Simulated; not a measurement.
Hf3N2 (R3m) under several functionals

Plane-wave DFT with scalar-relativistic PAW potentials. The same structure was relaxed (cell and atoms, symmetry kept) in separate runs at each level. Whether it is the stable form of this composition wasn't checked. No spin polarisation.

```csv
level,cutoff (eV),k mesh,V (Å³/atom),a (Å),c (Å)
PBEsol,420,12×12×12,13.632,3.163,23.597
r2SCAN,500,12×12×12,13.901,3.185,23.742
PBE,420,12×12×12,14.081,3.197,23.863
```

Question: Where does LDA (420 eV, k mesh 12×12×12) fall?

Answer: V (Å³/atom) 13.295, a (Å) 3.136, c (Å) 23.415. Its volume is the smallest of the set. The usual order of volumes, LDA < PBEsol < PBE, holds here (13.295, 13.632, 14.081 Å³/atom). As a rule LDA overbinds; PBEsol, built on the gradient expansion of slowly varying densities, lies between LDA and PBE; PBE's stronger gradient term for exchange weakens bonds. r2SCAN lies 1.3 % under PBE in volume.

Spin–orbit coupling is left out, which can shift energies with elements as heavy as these.

Timing: 3 of the runs behind this (inputs of 5 atoms) took 88 s to 14 min of wall time each, on 1 to 2 threads of Intel Xeon 6975P-C (Granite Rapids) or Intel Xeon Platinum 8259CL (Skylake/Cascade Lake). The hosts were shared, and the program was a development build.
